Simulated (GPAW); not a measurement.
# Ti4S5 in GPAW: notebook

One slab, Ti4S5, is run at these levels: LDA, PBE, PBEsol; tasks: single point.

All numbers are computed with GPAW 26.7.0; they aren't measurements. Logs are shortened: lines on timing, memory, paths and dates and some standing lists are left out, and cuts for length are marked. The log counts tension as positive stress, the text compression.

### 1 The cell of the first run

The cell holds a slab with vacuum, 9 atoms: a = 3.267 Å, b = 3.267 Å, c = 27.868 Å, α = 90.00°, β = 90.00°, γ = 120.00°.

### 2 Single point, LDA (the (0 0 1) slab of TiS, cut from the database cell, not relaxed)

Input file run.py:

```python
import numpy as np
from ase.dft.bandgap import bandgap
from ase.io import read, write
from gpaw import GPAW, PW

atoms = read('Ti4S5.xyz')
atoms.pbc = (True, True, False)

calc = GPAW(mode=PW(450),
            xc='LDA',
            kpts={'size': (9, 9, 1), 'gamma': True},
            occupations={'name': 'fermi-dirac', 'width': 0.05},
            nbands=68,
            convergence={'density': 1e-05, 'energy': 1e-05},
            maxiter=150,
            poissonsolver={'dipolelayer': 'xy'},
            txt='gpaw.txt')
atoms.calc = calc
energy = atoms.get_potential_energy()
forces = atoms.get_forces()
calc.write('gs.gpw')
write('result.traj', atoms)
print(f'Energy: {energy:.6f} eV')
print('Forces (eV/A):')
print(forces.round(4))
print('Fermi level:', round(calc.get_fermi_level(), 4), 'eV')
print(f'Gap: {bandgap(calc)[0]:.4f} eV, direct: {bandgap(calc, direct=True)[0]:.4f} eV')

v = calc.get_electrostatic_potential().mean(axis=(0, 1))
z = np.arange(len(v)) * atoms.cell[2, 2] / len(v)
ef = calc.get_fermi_level()
np.savetxt('planar.dat', np.c_[z, v], fmt='%.4f')
below, above = np.interp([1.5, atoms.cell[2, 2] - 1.5], z, v) - ef
print(f'Work functions: bottom {below:.4f} eV, top {above:.4f} eV')
print('Dipole moment:', *calc.get_dipole_moment().round(5), 'e A')
```

Input file Ti4S5.xyz:

```xyz
9
Lattice="3.2671707815 0.0000000000 0.0000000000 -1.6335853907 2.8294528953 0.0000000000 0.0000000000 0.0000000000 27.8682484400" Properties=species:S:1:pos:R:3 pbc="T T T"
S      0.0000000000      0.0000000000      7.5000000000
Ti     1.6335853908      0.9431509840      9.1085310550
S      0.0000000000      0.0000000000     10.7170621100
Ti     1.6335853908      0.9431509840     12.3255931650
S      0.0000000000      0.0000000000     13.9341242200
Ti     1.6335853908      0.9431509840     15.5426552750
S      0.0000000000      0.0000000000     17.1511863300
Ti     1.6335853908      0.9431509840     18.7597173850
S      0.0000000000      0.0000000000     20.3682484400
```

Potentials or basis: the program's PAW data sets (release 1.2.1) made for this functional, pw.

Launch:

```
$ OMP_NUM_THREADS=1 python run.py
```

gpaw.txt:

```text
__  _  _
 | _ |_)|_||  |
 |__||  | ||/\| - 26.7.0

Input parameters:
  mode=PW(ecut=450.00000000000006),
  convergence={'density': 1e-05, 'energy': 1e-05},
  kpts=MonkhorstPack(size=(9, 9, 1), gamma=True),
  maxiter=150,
  nbands=68,
  occupations=Occupations(name='fermi-dirac', width=0.05),
  poissonsolver=PoissonSolver(dipolelayer='xy'),
  xc=XC(name='LDA')

Diagonalizing LCAO Hamiltonian
Converting LCAO to pw mode

       S

            Ti

       S

            Ti

       S

            Ti

       S

            Ti

       S

Atoms  # Å, Bohr magnetons
|   | symbol |        x |        y |         z |    initial magnetic moments |
|---|--------|----------|----------|-----------|-----------------------------|
| 0 |      S | 0.000000 | 0.000000 |  7.500000 | ( 0.0000,  0.0000,  0.0000) |
| 1 |     Ti | 1.633585 | 0.943151 |  9.108531 | ( 0.0000,  0.0000,  0.0000) |
| 2 |      S | 0.000000 | 0.000000 | 10.717062 | ( 0.0000,  0.0000,  0.0000) |
| 3 |     Ti | 1.633585 | 0.943151 | 12.325593 | ( 0.0000,  0.0000,  0.0000) |
| 4 |      S | 0.000000 | 0.000000 | 13.934124 | ( 0.0000,  0.0000,  0.0000) |
| 5 |     Ti | 1.633585 | 0.943151 | 15.542655 | ( 0.0000,  0.0000,  0.0000) |
| 6 |      S | 0.000000 | 0.000000 | 17.151186 | ( 0.0000,  0.0000,  0.0000) |
| 7 |     Ti | 1.633585 | 0.943151 | 18.759717 | ( 0.0000,  0.0000,  0.0000) |
| 8 |      S | 0.000000 | 0.000000 | 20.368248 | ( 0.0000,  0.0000,  0.0000) |

Unit cell  # Å
| periodic |         x |        y |         z |   lengths |     angles |
|----------|-----------|----------|-----------|-----------|------------|
|      yes |  3.267171 | 0.000000 |  0.000000 |  3.267171 |  90.000000 |
|      yes | -1.633585 | 2.829453 |  0.000000 |  3.267171 |  90.000000 |
|       no |  0.000000 | 0.000000 | 27.868248 | 27.868248 | 120.000000 |

Number of symmetries: 12
Symmetry operations  # r_c * U_cc + t_c -> r_c
|    | kind |            matrix            |
|----|------|------------------------------|
|  0 |  σ   |  1, 1, 0,  0,-1, 0,  0, 0, 1 |
|  1 |  C2  |  1, 1, 0,  0,-1, 0,  0, 0,-1 |
|  2 |  E   |  1, 0, 0,  0, 1, 0,  0, 0, 1 |
|  3 |  σ   |  1, 0, 0,  0, 1, 0,  0, 0,-1 |
|  4 |  C3  |  0, 1, 0, -1,-1, 0,  0, 0, 1 |
|  5 |  S3  |  0, 1, 0, -1,-1, 0,  0, 0,-1 |
|  6 |  σ   |  0,-1, 0, -1, 0, 0,  0, 0, 1 |
|  7 |  C2  |  0,-1, 0, -1, 0, 0,  0, 0,-1 |
|  8 |  σ   | -1, 0, 0,  1, 1, 0,  0, 0, 1 |
|  9 |  C2  | -1, 0, 0,  1, 1, 0,  0, 0,-1 |
| 10 |  C3  | -1,-1, 0,  1, 0, 0,  0, 0, 1 |
| 11 |  S3  | -1,-1, 0,  1, 0, 0,  0, 0,-1 |

BZ-sampling:
  Number of BZ points: 81
  Number of IBZ points: 12

  Monkhorst-Pack size: [9, 9, 1]
  Monkhorst-Pack shift: [0, 0, 0]

K-points  # in reciprocal-cell coordinates
|     |                                coordinates |     weight |
|-----|--------------------------------------------|------------|
|   0 | (  0.00000000,   0.00000000,   0.00000000) | 0.01234568 |
|   1 | (  0.11111111,   0.00000000,   0.00000000) | 0.07407407 |
|   2 | (  0.22222222,  -0.11111111,   0.00000000) | 0.07407407 |
|   3 | (  0.22222222,   0.00000000,   0.00000000) | 0.07407407 |
|   4 | (  0.33333333,  -0.11111111,   0.00000000) | 0.14814815 |
|   5 | (  0.33333333,   0.00000000,   0.00000000) | 0.07407407 |
|   6 | (  0.33333333,   0.33333333,   0.00000000) | 0.02469136 |
|   7 | (  0.44444444,  -0.22222222,   0.00000000) | 0.07407407 |
|   8 | (  0.44444444,  -0.11111111,   0.00000000) | 0.14814815 |
|   9 | (  0.44444444,   0.00000000,   0.00000000) | 0.07407407 |
| ... |                                            |            |
|  11 | (  0.44444444,   0.44444444,   0.00000000) | 0.07407407 |

Plane wave coefficients: 5627
Cutoff: 450.00000000000006 eV

Spin-components: 1 (collinear spins)
Bands:           68
Projectors:      49
Spin-degeneracy: 2
Datatype:        complex128

Parallelization:
  kpt:    1
  domain: 1
  band:   1

Density:
  Valence electrons: 78.0
  Components: 1
  Grid points: [ 16  16 140]
  Charge: 0.0  # |e|

Potential:
  Grid points: [ 16  16 140]

species:
  S:
    name:    Sulfur
    Z:       16.0
    valence: 6
    core:    10
    charge:  0.0  # [|e|]
    compensation charges:
      type: gauss
      rc: 0.24  # [Å]
      lmax: 2
    cutoffs:
      filter: 1.77  # [Å]
      core: 1.66  # [Å]
    projectors
    | kind |    occ | energy [eV] | rcut [Å] |
    |------|--------|-------------|----------|
    |   3s |  2.000 |     -17.278 |    0.974 |
    |   3p |  4.000 |      -7.106 |    0.979 |
    |    s |        |       9.933 |    0.974 |
    |    p |        |      20.105 |    0.979 |
    |    d |        |       0.000 |    0.900 |

    Using partial waves for S as LCAO basis

  Ti:
    name:    Titanium
    Z:       22.0
    valence: 12
    core:    10
    charge:  0.0  # [|e|]
    compensation charges:
      type: gauss
      rc: 0.38  # [Å]
      lmax: 2
    cutoffs:
      filter: 2.23  # [Å]
      core: 1.02  # [Å]
    projectors
    | kind |    occ | energy [eV] | rcut [Å] |
    |------|--------|-------------|----------|
    |   3s |  2.000 |     -62.257 |    1.270 |
    |   4s |  2.000 |      -4.593 |    1.270 |
    |   3p |  6.000 |     -38.791 |    1.058 |
    |   4p |  0.000 |      -1.536 |    1.058 |
    |   3d |  2.000 |      -4.463 |    1.058 |
    |    d |        |      22.748 |    1.058 |

    Using partial waves for Ti as LCAO basis

Reference energy: -146818.715954  # eV

eigensolver:
  PPCG
  Converge bands: occupied
  niter=2

density mixing:
  MSR1-Mixer
  Pratt-step length: 0.05
  Maximum mixing coefficient: 0.75
  Old densities: 10
  SVD Regularization: 0.005
  Good broyden scale: 1.0
  Trust region scale: 1.0
  Backstep threshold: 4.0
  History deletion threshold: 6.0
  Fourier metric: weight=20.0, sigma=0.015

occupation numbers:
  Fermi-Dirac:
    width: 0.0500  # eV

<gpaw.new.pw.poisson.DipoleLayerPWPoissonSolver object>
xc functional:
  name: None

convergence criteria:
- Maximum integral of absolute [dens]ity change: 1e-05 electrons / valence electron
- Maximum [total energy] change in last 3 cyles: 1e-05 eV / valence electron
- Maximum integral of absolute [eigenst]ate change: 4e-08 eV^2 / valence electron
maximum number of iterations: 150

SCF iterations
|iter     | |      energy | eigst |  dens |
|---------|-|-------------|-------|-------|
|iter:   1| |  -66.968543 | +0.37 |       |
|iter:   2| |  -66.950968 | -1.31 | -1.27 |
|iter:   3| |  -68.453786 | -1.13 | -1.32 |
|iter:   4| |  -76.421867 | -0.93 | -1.23 |
|iter:   5| |  -66.357285 | -1.61 | -0.79 |
|iter:   6| |  -66.272165 | -2.01 | -1.59 |
|iter:   7| |  -66.244264 | -2.86 | -1.84 |
|iter:   8| |  -66.241898 | -3.15 | -2.05 |
|iter:   9| |  -66.240476 | -4.11 | -2.63 |
|iter:  10| |  -66.240254 | -4.63 | -3.05 |
|iter:  11| |  -66.240272c| -5.19 | -3.49 |
|iter:  12| |  -66.240275c| -5.77 | -3.87 |
|iter:  13| |  -66.240276c| -6.21 | -3.96 |
|iter:  14| |  -66.240275c| -6.59 | -4.41 |
|iter:  15| |  -66.240288c| -7.11 | -4.86 |
|iter:  16| |  -66.240279c| -7.48c| -4.59 |
|iter:  17| |  -66.240278c| -7.77c| -5.61c|

Converged in 17 steps
Energy contributions relative to reference atoms: (reference = -146818.715954)

Energy contributions:
  Kinetic:          46.792017
  Coulomb:         -47.723177
  Zero:             -0.085023
  External:          0.000000
  Xc:              -65.185914
  Entropy:          -0.076363
  Spinorbit:         0.000000
  ----------------------------
  Free energy:     -66.278460
  Extrapolated:    -66.240278

dipole moment: (-17.391386, -50.283506, 0.000015)  # |e|*Ang

Fermi level: 1.886
Eigenvalues  # (at kpt = [0.000, 0.000, 0.000])
| band index |      eig [eV] | occ [0-2] |
|------------|---------------|-----------|
|          0 |       -54.668 |     2.000 |
|        ... |               |           |
|         29 |        -0.655 |     2.000 |
|         30 |        -0.655 |     2.000 |
|         31 |        -0.129 |     2.000 |
|         32 |         1.022 |     2.000 |
|         33 |         1.076 |     2.000 |
|         34 |         1.076 |     2.000 |
[... 8 lines left out ...]
|         43 |         2.994 |     0.000 |
|         44 |         2.994 |     0.000 |
|        ... |               |           |
|         67 |        11.250 |     0.000 |

No gap
No difference between direct/indirect transitions
vacuum-level: 8.184  # V
Workfunctions: 6.297, 6.297 eV (top, bottom)

Forces  # eV/Ang
|        x |        y |        z |
|----------|----------|----------|
|  0.00000 | -0.00000 |  2.02755 |  # S    0
| -0.00000 |  0.00000 | -1.98626 |  # Ti   1
| -0.00000 | -0.00000 |  0.43510 |  # S    2
|  0.00000 | -0.00000 |  0.02535 |  # Ti   3
| -0.00000 |  0.00000 |  0.00000 |  # S    4
| -0.00000 | -0.00000 | -0.02535 |  # Ti   5
| -0.00000 | -0.00000 | -0.43510 |  # S    6
| -0.00000 |  0.00000 |  1.98626 |  # Ti   7
| -0.00000 | -0.00000 | -2.02755 |  # S    8

# Writing to gs.gpw (mode='')
```

It took 2.2 min on 1 thread of Arm Neoverse V1, shared host; peak memory 0.29 GiB.

Results:

```
Free energy                     : -66.2785 eV
Largest force                   : 2.028 eV/Å
Band gap on the k mesh          : none (metal or under the smearing width)
Dipole across the slab          : 0.00 e·Å
Work function of the upper face : 6.30 eV
Work function of the lower face : 6.30 eV
```

Forces on the atoms (eV/Å):
```
S    0.000  0.000  2.028
Ti   0.000  0.000 -1.986
S    0.000  0.000  0.435
Ti   0.000  0.000  0.025
S    0.000  0.000  0.000
Ti   0.000  0.000 -0.025
S    0.000  0.000 -0.435
Ti   0.000  0.000  1.986
S    0.000  0.000 -2.028
```

### 3 Single point, PBE (the (0 0 1) slab of TiS, cut from the database cell, not relaxed)

Edit run.py of step 2 so:

```diff
@@ -9,3 +9,3 @@
 calc = GPAW(mode=PW(450),
-            xc='LDA',
+            xc='PBE',
             kpts={'size': (9, 9, 1), 'gamma': True},
```

Ti4S5.xyz is that of step 2.

Potentials or basis: GPAW PAW data sets (gpaw-data 1.2.1), pw.

Launch:

```
$ OMP_NUM_THREADS=1 python run.py
```

Wall time 2.3 min (1 thread of Arm Neoverse V1, shared host); peak memory 0.29 GiB.

It converged, with:

| Quantity | Value |
| --- | --- |
| Free energy | -59.0243 eV |
| Largest force | 2.095 eV/Å |
| Band gap on the k mesh | none (metal or under the smearing width) |
| Dipole across the slab | 0.00 e·Å |
| Work function of the upper face | 6.07 eV |
| Work function of the lower face | 6.07 eV |

Forces in eV/Å, atoms in the order of the input:
```
S    0.000  0.000  1.529
Ti   0.000  0.000 -2.095
S    0.000  0.000  0.429
Ti   0.000  0.000  0.041
S    0.000  0.000  0.000
Ti   0.000  0.000 -0.041
S    0.000  0.000 -0.429
Ti   0.000  0.000  2.095
S    0.000  0.000 -1.529
```

Levels at points of the mesh, in eV from the Fermi level:
```csv
k point,band 35,band 36,band 37,band 38,band 39,band 40,band 41,band 42
"(0.00, 0.00, 0.00)",-0.84,-0.82,-0.82,0.11,0.12,0.12,0.56,0.56
```

### 4 Single point, PBEsol (the (0 0 1) slab of TiS, cut from the database cell, not relaxed)

Edit run.py of step 3 so:

```diff
@@ -3,3 +3,5 @@
 from ase.io import read, write
-from gpaw import GPAW, PW
+from gpaw import GPAW, PW, setup_paths
+
+setup_paths.insert(0, '.')
 
@@ -9,3 +11,3 @@
 calc = GPAW(mode=PW(450),
-            xc='PBE',
+            xc='PBEsol',
             kpts={'size': (9, 9, 1), 'gamma': True},
```

Ti4S5.xyz is that of step 3.

Potentials or basis: PAW data sets generated in the run's folder for this functional, pw.

Launch:

```
$ gpaw-setup -f PBEsol S Ti
$ OMP_NUM_THREADS=1 python run.py
```

Wall time 2.3 min (1 thread of Arm Neoverse V1, shared host); peak memory 0.29 GiB.

Results (log left out):

```
Free energy                     : -63.3243 eV
Largest force                   : 2.020 eV/Å
Band gap on the k mesh          : none (metal or under the smearing width)
Dipole across the slab          : 0.00 e·Å
Work function of the upper face : 6.11 eV
Work function of the lower face : 6.11 eV
```

Forces on the atoms (eV/Å):
```
S    0.000  0.000  1.799
Ti   0.000  0.000 -2.020
S    0.000  0.000  0.435
Ti   0.000  0.000  0.037
S    0.000  0.000  0.000
Ti   0.000  0.000 -0.037
S    0.000  0.000 -0.435
Ti   0.000  0.000  2.020
S    0.000  0.000 -1.799
```

Levels at points of the mesh, in eV from the Fermi level:
```csv
k point,band 34,band 35,band 36,band 37,band 38,band 39,band 40,band 41,band 42,band 43
"(0.00, 0.00, 0.00)",-0.81,-0.81,-0.80,-0.80,0.12,0.12,0.12,0.57,0.57,1.07
```

### 5 Summary

```csv
level,potentials or basis,gap on the mesh (eV),largest force (eV/Å),work function (eV)
LDA,"the program's PAW data sets (release 1.2.1) made for this functional, pw",none,2.03,6.30
PBE,"GPAW PAW data sets (gpaw-data 1.2.1), pw",none,2.10,6.07
PBEsol,"PAW data sets generated in the run's folder for this functional, pw",none,2.02,6.11
```

Alike in all rows: task single point; no spin polarisation; cell the (0 0 1) slab of TiS, cut from the database cell, not relaxed; k mesh 9 × 9 × 1; cutoff (eV) 450; smearing fermi-dirac 0.05 eV.

Absolute energies hang on the potentials; compare differences alone.
